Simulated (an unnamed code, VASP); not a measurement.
# CuI (Marshite) in two plane-wave programs, part 2 of 2

Wanted: the spread between two codes on one cell, functional and k mesh. The cell is taken from a series of runs on this material, whose earlier steps may have relaxed, scaled, displaced or heated it; both programs get it as it stands.

VASP 6.6.1 and the unnamed code.

So far: The starting structure; VASP: relaxation of cell and atoms, RPBE.

## Step 3: unnamed code: relaxation of cell and atoms, RPBE

Level of this step: the unnamed code beside VASP: Kohn-Sham DFT, plane waves, RPBE (unnamed code).

The unnamed code runs on its default PAW (the set named soft_2) files.

The same cell, functional, mesh and smearing now go to the unnamed code, which takes its cutoff from its data sets.

input.yaml

```yaml
crystal:
  lattice:
    - [0.0, 3.0315, 3.0315]
    - [3.0315, 0.0, 3.0315]
    - [3.0315, 3.0315, 0.0]
  atoms:
    - { symbol: Cu, position: [0.25, 0.25, 0.25], spin: 0.6 }
    - { symbol: I, position: [0.0, 0.0, 0.0] }
magnetization:
  spin_polarized: true
kpoints:
  mp_grid: { grid: [8, 8, 8] }
scf:
  occupations: { method: fermi_dirac, width: 0.05 }
hamiltonian:
  xc: rpbe
  pseudopotentials: { kind: paw }
relax:
  f_tol: 0.01
  max_steps: 60
  cell: { stress_tol: 0.02 }
output:
  forces: true
  stress: true
```

Started as:

```bash
dft run input.yaml --threads 4 --pin off --max-ram 8192MiB --backend cpu --events-out ev --progress --plain --runs-dir out
```

Numbers of over 12 decimals in the logs are rounded to 6 here.

The program printed:

```text
Engine: dft, aarch64-unknown-linux-gnu
Pseudopotentials: kind: paw
Pseudopotential: Cu, paw, valence charge 19, recommended cutoff 420 eV (normal), Cu.paw
Pseudopotential: I, paw, valence charge 17, recommended cutoff 420 eV (normal), I.paw
Functional definition: RPBE
  parameter kappa = 0.804
  parameter beta = 0.066725
  exchange = rpbe_x(kappa = kappa, mu = beta*pi^2/3)
  correlation = pbe_c(beta = beta)
Crystal: 2 atoms, lattice volume = 55.719 Å³
Basis set: ecut = 420 eV, 1067 PW (Γ), exchange–correlation on 60×60×60 points (8 copies of the dense FFT grid, shifted against one another)
Bands: 23, of which v1, the nominal top of the filled ones, is band 18 counted from 1 (17 counted from 0)
Symmetry: 24 space group operations
Space group: F-43m (ITA 216), of the structure as read, at distance tolerance 3.8e-5 Å
Magnetic group: BNS 216.74 (UNI 1576), of the structure as read, at distance tolerance 3.8e-5 Å
k-points: 29 of 512 (time reversal used)
Non-local potential: Cu, projectors of the file, l = 0: 3, l = 1: 2, l = 2: 3, l = 3: 1
Non-local potential: I, projectors of the file, l = 0: 2, l = 1: 2, l = 2: 2, l = 3: 2
PAW form: soft (Blöchl's): semilocal exchange-correlation on the pseudo side does not see the compensation charge
PAW frozen core: Cu, regenerated for the run's functional, and the local potential with it (the file was generated under x = pbe(κ = 0.804, μ = 0.219515), c = pbe(β = 0.066725))
PAW frozen core: I, regenerated for the run's functional, and the local potential with it (the file was generated under x = pbe(κ = 0.804, μ = 0.219515), c = pbe(β = 0.066725))
PAW one-centre angular grid: Cu, 590 points (default); XC on 64 Gauss nodes
PAW one-centre angular grid: I, 590 points (default); XC on 64 Gauss nodes
Initial density: superposition of atomic densities (chi_scale 0.1, normalization cell, long waves kept (reshape's long-wave potential 0.00 eV rms))
Starting moments: Σ|m| = 0.6 μB on 1 of 2 sites
Initial wavefunctions: pseudopotential atomic-orbital guess
Functional: x = rpbe, c = pbe(β = 0.066725)
SCF iter   1: F=—  HF=-14153.600499 eV  |F-HF|=—  |Δ(HF+E_count)|=         —  Δρ=7.57e-2 (↑1.52e-2 ↓7.57e-2)  dr2=3.56e0  dr2_m=7.08e-1  M=0.000 μB ∫|m|=0.064 μB  β_m=0.30  ethr=3.10e-3  ⟨swp⟩=5.9  Hψ=6203  notcnv=0
preconditioner: auto → none  [insulator: Δε(μ)=1.585 eV  Ē_g=10.881 eV  σ=0.050 eV  W_gap=1.00  n_scr=14 (ndim 8)  ℏωp=21.1 eV  f_vac=0.154  D(μ)=0.00/eV (n_scr^D=0)  ε∞_Penn≈4.8]
SCF iter   2: F=—  HF=-14152.747187 eV  |F-HF|=—  |Δ(HF+E_count)|=   8.53e-1  Δρ=4.35e-2 (↑4.35e-2 ↓1.22e-2)  dr2=4.32e-1  dr2_m=3.32e-1  M=0.000 μB ∫|m|=0.079 μB  β_m=0.30  ethr=3.10e-3  ⟨swp⟩=3.0  Hψ=3241  notcnv=0  defer=56
SCF iter   3: F=—  HF=-14152.654161 eV  |F-HF|=—  |Δ(HF+E_count)|=   9.30e-2  Δρ=2.34e-2 (↑1.58e-2 ↓2.34e-2)  dr2=9.47e-2  dr2_m=1.85e-1  M=0.000 μB ∫|m|=0.052 μB  β_m=0.30  ethr=1.20e-3  ⟨swp⟩=2.1  Hψ=2429  notcnv=0  defer=53
SCF iter   4: F=—  HF=-14152.661260 eV  |F-HF|=—  |Δ(HF+E_count)|=   7.10e-3  Δρ=1.69e-2 (↑1.69e-2 ↓1.09e-2)  dr2=1.69e-2  dr2_m=9.63e-2  M=0.000 μB ∫|m|=0.043 μB  β_m=0.30  ethr=2.63e-4  ⟨swp⟩=3.0  Hψ=2360  notcnv=0  defer=54
SCF iter   5: F=—  HF=-14152.680346 eV  |F-HF|=—  |Δ(HF+E_count)|=   1.91e-2  Δρ=1.07e-2 (↑9.44e-3 ↓1.07e-2)  dr2=7.03e-4  dr2_m=5.18e-2  M=0.000 μB ∫|m|=0.032 μB  β_m=0.30  ethr=4.70e-5  ⟨swp⟩=2.1  Hψ=2488  notcnv=0  defer=54
SCF iter   6: F=—  HF=-14152.683700 eV  |F-HF|=—  |Δ(HF+E_count)|=   3.35e-3  Δρ=8.70e-3 (↑8.70e-3 ↓6.05e-3)  dr2=2.72e-3  dr2_m=2.77e-2  M=0.000 μB ∫|m|=0.025 μB  β_m=0.30  ethr=1.95e-6  ⟨swp⟩=2.7  Hψ=2504  notcnv=0  defer=54
SCF iter   7: F=—  HF=-14152.684857 eV  |F-HF|=—  |Δ(HF+E_count)|=   1.16e-3  Δρ=5.64e-3 (↑5.64e-3 ↓5.21e-3)  dr2=6.93e-5  dr2_m=1.50e-2  M=0.000 μB ∫|m|=0.019 μB  β_m=0.30  ethr=1.95e-6  ⟨swp⟩=2.0  Hψ=1703  notcnv=0  defer=54
Mixer restart at iter 7: flushing history
spin-set hold released at iteration 7 (site moments contracting): the magnetisation degrees of freedom join the quasi-Newton model from the next iteration; the mixer history was flushed
SCF iter   8: F=—  HF=-14152.685662 eV  |F-HF|=—  |Δ(HF+E_count)|=   8.04e-4  Δρ=4.03e-3 (↑4.03e-3 ↓3.97e-3)  dr2=7.40e-6  dr2_m=8.17e-3  M=0.000 μB ∫|m|=0.015 μB  β_m=0.65  ethr=1.93e-7  ⟨swp⟩=2.1  Hψ=1884  notcnv=0  defer=54
SCF iter   9: F=—  HF=-14152.687022 eV  |F-HF|=—  |Δ(HF+E_count)|=   1.36e-3  Δρ=1.12e-3 (↑1.12e-3 ↓9.82e-4)  dr2=1.59e-3  dr2_m=3.68e-6  M=-0.000 μB ∫|m|=0.003 μB  β_m=0.43  ethr=2.06e-8  ⟨swp⟩=3.5  Hψ=2885  notcnv=0  defer=54
[...]
preconditioner: auto → none  [insulator: Δε(μ)=1.102 eV  Ē_g=9.410 eV  σ=0.050 eV  W_gap=1.00  n_scr=14 (ndim 8)  ℏωp=20.4 eV  f_vac=0.202  D(μ)=0.00/eV (n_scr^D=0)  ε∞_Penn≈5.7]
[...]
the starting moments were not kept: the SCF closed with an absolute magnetisation of 4.0e-6 μB, where they sum to 0.6 μB in size (1 site). That is at most 0.1 of that sum. Measured as dr2_m measures the in/out step, that magnetisation stands 5.0e-12 eV from none, at or under the dr2_threshold of 3.9e-9 eV: it is no larger than a step whose dr2_m would equal this threshold.
SCF 4 converged in 6 iterations: F = -14152.711268 eV  dr2 = 3.14e-11
relax step   4: F+E_penalty+E_count = -14152.71126810 eV  Δ(F+E_penalty+E_count) = +1.278e-5 eV  max|allowed force component| = 2.197e-17 eV/Å  Δτ_max = 0.0000 Å  P = +0.001 GPa  Ω = 59.464 Å³  energy of the carried Pulay correction = -1.144e-3 eV  (6 SCF iters, dr2 threshold 3.94e-9 eV, accepted)
Initial wavefunctions: pseudopotential atomic-orbital guess (no wavefunctions were taken with the density)
[...]
preconditioner: auto → none  [insulator: Δε(μ)=1.111 eV  Ē_g=9.420 eV  σ=0.050 eV  W_gap=1.00  n_scr=14 (ndim 8)  ℏωp=20.4 eV  f_vac=0.202  D(μ)=0.00/eV (n_scr^D=0)  ε∞_Penn≈5.7]
[...]
SCF iter   7: F=—  HF=-14152.712209 eV  |F-HF|=—  |Δ(HF+E_count)|=   1.36e-5  Δρ=6.93e-6 (↑6.92e-6 ↓6.93e-6)  dr2=1.19e-7  dr2_m=3.63e-14  M=-0.000 μB ∫|m|=0.000 μB  β_m=0.79  ethr=4.62e-10  ⟨swp⟩=2.0  Hψ=1744  notcnv=0
SCF iter   8: F=—  HF=-14152.712210 eV  |F-HF|=—  |Δ(HF+E_count)|=   1.22e-6  Δρ=3.67e-7 (↑3.66e-7 ↓3.67e-7)  dr2=1.76e-10  dr2_m=1.45e-15  M=-0.000 μB ∫|m|=0.000 μB  β_m=0.73  ethr=3.31e-10  ⟨swp⟩=2.0  Hψ=1858  notcnv=0
SCF iter   9: F=—  HF=-14152.712206 eV  |F-HF|=—  |Δ(HF+E_count)|=   3.36e-6  Δρ=2.07e-6 (↑2.07e-6 ↓2.07e-6)  dr2=1.07e-8  dr2_m=5.36e-16  M=-0.000 μB ∫|m|=0.000 μB  β_m=0.73  ethr=1.00e-12  ⟨swp⟩=4.0  Hψ=3314  notcnv=0
SCF iter  10: F=—  HF=-14152.712206 eV  |F-HF|=—  |Δ(HF+E_count)|=   2.88e-9  Δρ=2.07e-6 (↑2.07e-6 ↓2.07e-6)  dr2=1.06e-8  dr2_m=4.92e-16  M=-0.000 μB ∫|m|=0.000 μB  β_m=0.72  ethr=1.00e-12  ⟨swp⟩=2.0  Hψ=1634  notcnv=0
SCF iter  11: F=—  HF=-14152.712206 eV  |F-HF|=—  |Δ(HF+E_count)|=   4.25e-8  Δρ=2.20e-6 (↑2.20e-6 ↓2.20e-6)  dr2=1.18e-8  dr2_m=3.26e-16  M=-0.000 μB ∫|m|=0.000 μB  β_m=0.84  ethr=1.00e-12  ⟨swp⟩=2.0  Hψ=1846  notcnv=0
SCF iter  12: F=—  HF=-14152.712206 eV  |F-HF|=—  |Δ(HF+E_count)|=   9.49e-8  Δρ=1.87e-6 (↑1.87e-6 ↓1.87e-6)  dr2=8.67e-9  dr2_m=4.83e-16  M=-0.000 μB ∫|m|=0.000 μB  β_m=0.92  ethr=1.00e-12  ⟨swp⟩=2.9  Hψ=1908  notcnv=0
SCF iter  13: F=—  HF=-14152.712207 eV  |F-HF|=—  |Δ(HF+E_count)|=   1.57e-7  Δρ=1.11e-6 (↑1.11e-6 ↓1.11e-6)  dr2=2.88e-9  dr2_m=2.53e-16  M=-0.000 μB ∫|m|=0.000 μB  β_m=0.96  ethr=1.00e-12  ⟨swp⟩=3.0  Hψ=2262  notcnv=0
SCF iter  14: F=—  HF=-14152.712207 eV  |F-HF|=—  |Δ(HF+E_count)|=   1.99e-9  Δρ=1.08e-6 (↑1.08e-6 ↓1.08e-6)  dr2=2.90e-9  dr2_m=1.82e-16  M=-0.000 μB ∫|m|=0.000 μB  β_m=0.92  ethr=1.00e-12  ⟨swp⟩=2.3  Hψ=1579  notcnv=0
SCF iter  15: F=—  HF=-14152.712207 eV  |F-HF|=—  |Δ(HF+E_count)|=   7.09e-8  Δρ=4.03e-7 (↑4.03e-7 ↓4.03e-7)  dr2=4.03e-10  dr2_m=1.94e-17  M=-0.000 μB ∫|m|=0.000 μB  β_m=0.66  ethr=1.00e-12  ⟨swp⟩=3.0  Hψ=2232  notcnv=0
SCF iter  16: F=-14152.712207 eV  HF=-14152.712207 eV  |F-HF|=4.00e-11  |Δ(HF+E_count)|=   1.07e-8  Δρ=2.56e-8 (↑2.56e-8 ↓2.56e-8)  dr2=1.43e-12  dr2_m=3.65e-19  M=-0.000 μB ∫|m|=0.000 μB  ethr=1.00e-12  ⟨swp⟩=4.6  Hψ=6339  notcnv=0
the starting moments were not kept: the SCF closed with an absolute magnetisation of 5.7e-10 μB, where they sum to 0.6 μB in size (1 site). That is at most 0.1 of that sum. Measured as dr2_m measures the in/out step, that magnetisation stands 0 eV from none, at or under the dr2_threshold of 3.2e-12 eV: it is no larger than a step whose dr2_m would equal this threshold.
SCF 5 converged in 16 iterations: F = -14152.712207 eV  dr2 = 1.43e-12
relax step   5: F+E_penalty+E_count = -14152.71220671 eV  Δ(F+E_penalty+E_count) = -9.386e-4 eV  max|allowed force component| = 1.576e-17 eV/Å  Δτ_max = 0.0000 Å  P = -0.019 GPa  Ω = 59.464 Å³  stress off target by 1.90e-2 GPa  SCF on the basis re-selected at this cell (its energy is not comparable with the rows above)  (16 SCF iters)
basis re-selected at this cell: Δ(F+E_penalty+E_count) = -9.386e-4 eV, ΔP = -0.020 GPa vs the last step (what re-selecting the basis moved, of the pressure what is left beyond the Pulay correction that the steps carried, after the strain that the cell walked since its last selection, with what the two solves' SCF thresholds leave and, on support functions, any second-order correction that the steps lacked; it is no m [...]
SCF converged after 16 iterations
Magnetization: -0.0000 μB (18.0000 up, 18.0000 down)
Absolute magnetization: 0.0000 μB (∫|ρ↑−ρ↓|, with the PAW one-centre terms)
Spin contamination: 0.0000 ħ² per cell (⟨S²⟩ above its minimum at these occupations)
Per-site moments (μB) at R_I (Å): [(3.552965771977957e-11, 1.106701), (1.052727895509303e-10, 1.106701)]
Free energy (F): -14152.712207 eV
Harris-Foulkes:  -14152.712207 eV  (|F-HF|=4.00e-11)
Internal energy: -14152.712207 eV  (E = F + TS)
E sigma→0 (E₀):  -14152.712207 eV
Entropy (-TS):   -0.000000 eV (-0.000 meV/atom)
Fermi energy:    7.990725 eV
--- Per-component energies (eV) ---
  E_band       = -887.723698
  E_kinetic    = 488.339642
  E_local      = -7778.346469  (includes V_loc(G=0)·N_el)
  E_nonlocal   = 314.385348
  E_hartree    = 3611.368037
  E_xc         = -214.900305
  E_vxc        = -239.912245  (∫ρ·V_xc dr)
  E_paw        = -6508.439048  (= ΣΔE_a)
  E_vpaw       = -894.926289  (= ΣTr[D̂ρ^β])
  E_aug_tail   = 0.000213  (compensation charges beyond the density's cutoff)
  E_ewald      = -4065.016109
  E_core_change = -0.103515  (= ΣΔE_core)
  E_smearing   = -0.000000  (= −TS)
  E_closure    = 0.000000  (closes the sum)
  Σ components = -14152.712207   (vs F -14152.712207, Δ=0.00e0)
--- Forces (eV/Å), atoms counted from 1 ---
  atom   1  Cu    -0.00000000     0.00000000     0.00000000
  atom   2  I      0.00000000    -0.00000000    -0.00000000
  max |Σ_I F_I| component: 1.47e-17 eV/Å
--- Stress (GPa, compression-positive) ---
       -0.019018      -0.000000      -0.000000
        0.000000      -0.019018       0.000000
       -0.000000       0.000000      -0.019018
  P = ⅓ Tr σ = -0.0190 GPa (-0.190 kbar)
--- Relaxed structure (4 steps of the walk, 4 accepted, 1 SCFs on fresh bases) ---
  F+E_penalty+E_count = -14152.71220671 eV   max|allowed force component| = 1.576e-17 eV/Å   (the final SCF, on the basis selected at the relaxed cell)
  cell:  # Å, volume = 59.4643 Å³
    - [0, 3.097958, 3.097958]
    - [3.097958, 0, 3.097958]
    - [3.097958, 3.097958, 0]
  atoms:
    - { symbol: Cu, position: [0.25, 0.25, 0.25] }
    - { symbol: I, position: [0, 0, 0] }
```

It took 10 s on 4 threads of Arm Neoverse V2, shared host; peak memory 0.41 GiB.

Reading the cycles: dr2 is the Hartree energy of the density residual (eV), the measure of convergence; HF is the Harris–Foulkes estimate of the energy, which meets the free energy F at convergence.

## Step 4: Differences

Known differences besides the potentials themselves: the data sets hold 36 valence electrons in the unnamed code (on its default PAW (the set named soft_2) files) and 18 in VASP; the cutoff is 420 eV in the unnamed code and 600 eV in VASP; the unnamed code makes its cores anew for this functional, VASP keeps those of its PBE data sets; the unnamed code adds a Pulay correction to the stress that steers its cell, VASP none. Total energies have different zeros and are not compared.

Both answers:

| quantity | unnamed code | VASP | difference |
| --- | --- | --- | --- |
| volume (Å³) | 59.46 | 59.50 | -0.06 % |
| edge a after relaxation, in the typed setting (Å) | 4.381 | 4.382 | -0.02 % |

## Step 5: What came out

```yaml
difference_in_volume_relaxation_of_cell_and_atoms_rpbe: -0.056 %
```

The difference in volume is -0.056 % (relaxation of cell and atoms, RPBE), within the 1.2 % picked in this series as the mark of a large difference, as far as the stopping tolerances let one tell. The data sets hold unlike numbers of valence electrons (36 in the unnamed code and 18 in VASP), so part of the differences may come from the potentials. Such differences can come from data sets, numerical settings and the points named under the comparisons, not from the functional's error against experiment.

[Lines on the potential files, build, host, timing and source positions are cut from VASP's logs without a mark.]

[Logs are printed without paths, hosts, clocks, repeated set-up lines and the standing remarks that a program may print on its own settings, such as how far it seeks lower states.]

[Hosts, paths, dates, database ids (printed as entryN), source tags and the programs' standing remarks are cut or masked in the printed files.]

[VASP runs that did not converge can be left out without a line of their own.]
